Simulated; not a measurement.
**Structures of BaP$_{2}$Ir$_{2}$: which is lowest?**

Plane-wave DFT with scalar-relativistic PAW potentials, cutoff 420 eV, Γ-centred meshes chosen by cell and gap, Gaussian smearing with energies taken to zero width. Every cell was relaxed (cell and atoms) in a run of its own, within the symmetry of its start. Functional: PBE.

Relaxed structures (starts from databases or built by putting these elements on another compound's sites):
A. I4/mmm, 5 atoms in the computed cell, a = 4.411 Å, c = 9.807 Å; sites (symmetry × multiplicity) Ba 4/mmm × 2, P -4m2 × 4, Ir 4mm × 4; start: built
B. I4/mmm, 5 atoms in the computed cell, a = 3.981 Å, c = 12.737 Å; sites (symmetry × multiplicity) Ba 4/mmm × 2, P 4mm × 4, Ir -4m2 × 4; start: database

Question: Rank them by energy. Could pressure change the order?

Answer:
```csv
structure,group,E − E(lowest) (meV/atom),V (Å³/atom),gap on mesh (eV)
B,I4/mmm,0.0,20.19,0.00
A,I4/mmm,209,19.08,0.00
```

B is lowest, 209 meV/atom under A. A is denser by 1.11 Å³/atom, so pressure favours it: ΔE/ΔV, with ΔE in eV and 1 eV/Å³ = 160.2 GPa, gives about 30 GPa for equal enthalpy if both cells were rigid; at such pressures compression changes ΔV much, so this is a scale only. Other structures may lie lower than all of these, and vibrations aren't counted.

Spin-orbit coupling is left out, which matters for the bands of heavy elements.

Of two timed runs behind this (PBE cell relaxation; inputs of 5 atoms), the shorter took 2.5 min of wall time and the longer 3 min, on one thread of Arm Neoverse V1 (where recorded). Launch command of the longer: `dft run input.yaml --threads 1 --pin off --max-ram 2560MiB --backend cpu --events-out ev --progress --plain --runs-dir out`. Some hosts were shared, so the times are rough. The program was a development build.
